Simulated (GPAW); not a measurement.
SiC (Moissanite):

```xyz
4
Lattice="3.0760 0.0000 0.0000 -1.5380 2.6639 0.0000 0.0000 0.0000 5.0480" Properties=species:S:1:pos:R:3 pbc="T T T"
Si    1.5380    0.8880    2.5240
Si    0.0000    1.7759    0.0000
C     1.5380    0.8880    4.4675
C     0.0000    1.7759    1.9435
```

| Property | Result |
| --- | --- |
| Program | GPAW 26.7.0 |
| Task | relaxation of cell and atoms |
| Functional | PW91 |
| Potentials or basis | PAW data sets generated in the run's folder for this functional |
| Cutoff | 800 eV |
| Basis | pw |
| k mesh | 7 × 7 × 4 |
| Occupations | fermi-dirac, width 0.05 eV |
| Spin | no spin polarisation |

At the start: pressure 4.5 GPa; volume 10.34 Å³/atom.

How do energy, volume and symmetry change on relaxing?

Over 5 steps the energy falls by 12.0 meV/atom and the volume is 10.53 Å³/atom (+1.8 %); space group P6_3mc (No. 186, to 0.05 Å).

The path:
| step | energy change (eV) | largest force (eV/Å) | pressure (GPa) | volume (Å³) |
| --- | --- | --- | --- | --- |
| 1 | 0.0000 | 0.7651 | 4.49 | 41.36 |
| 2 | -0.0299 | 0.4141 | 3.57 | 41.49 |
| 3 | -0.0442 | 0.0786 | 2.18 | 41.73 |
| 4 | -0.0454 | 0.0437 | 1.85 | 41.79 |
| 5 | -0.0481 | 0.0146 | 0.14 | 42.12 |

Final structure:
```yaml
crystal:
  lattice:
    - [3.09531, 0.00000, 0.00000]
    - [-1.54765, 2.68061, 0.00000]
    - [0.00000, 0.00000, 5.07692]
  atoms:
    - { symbol: Si, position: [0.66667, 0.33333, 0.50449] }
    - { symbol: Si, position: [0.33333, 0.66667, 0.00449] }
    - { symbol: C, position: [0.66667, 0.33333, 0.88051] }
    - { symbol: C, position: [0.33333, 0.66667, 0.38051] }
```

Caveat: the real-space grid changes only in steps as the cell moves.

Cost: the PW91 cell relaxation behind this (4 atoms in its input) needed 98 s of wall time on one thread of Arm Neoverse V2. The host was shared, so the time is rough.
